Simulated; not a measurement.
Crystal: TlFe2S2.

```
Tl Fe S
1.0
    -1.81301    1.81301    7.26446
     1.81301   -1.81301    7.26446
     1.81301    1.81301   -7.26446
Tl Fe S
1 2 2
Direct
  0.00000 0.00000 0.00000
  0.25000 0.75000 0.50000
  0.75000 0.25000 0.50000
  0.35272 0.35272 0.00000
  0.64728 0.64728 0.00000
```

The cell comes from a database or a generator and needn't be the stable form of this composition.

Base run:

* Program: an electronic-structure code
* Functional: LDA
* Potentials or basis: built-in PAW
* Cutoff: 420 eV (not typed: the program's choice for these potentials)
* k mesh: 10 × 10 × 10
* Occupations: fermi-dirac, width 0.05 eV
* Spin: collinear spin, ferromagnetic start
* Starting moments: [0.0, 3.0, 3.0, 0.0, 0.0] μB
* Hubbard terms: Fe d U = 1 eV

Its results: band gap on the k mesh none (metal or under the smearing width); pressure -6.6 GPa; net moment 5.87 μB per cell; site moments Tl +0.05; Fe +2.67; S +0.06 μB; largest force 0.412 eV/Å.

**Question.** The run is repeated on the same cell with these changes: hubbard terms from Fe d U = 1 eV to none; hubbard projectors from ortho-atomic (the default) to none. What comes out?

**Answer.** Band gap on the k mesh none (metal or under the smearing width); pressure -8.6 GPa; net moment 5.42 μB per cell; site moments Tl +0.07; Fe +2.45; S +0.05 μB; largest force 0.836 eV/Å.

Caveats: spin-orbit coupling is left out, which moves the levels of the heavy elements; only a ferromagnetic start was run, and an antiferromagnetic order may lie lower in energy; the PAW data sets come from PBE, with cores solved anew for the run's functional, which leaves a small shift of forces and pressure; the magnetic or orbital state may not be the lowest (some runs).

Wall times with 5 atoms in the input: LDA band structure, 55 s; LDA+U band structure, 68 s. They ran on 2 threads of Arm Neoverse V1. Launch command: `dft run input.yaml --threads 2 --pin off --max-ram 5632MiB --backend cpu --events-out ev --progress --plain --runs-dir out`. This isn't a like-for-like benchmark. The hosts were shared with other jobs. The program was a development build.
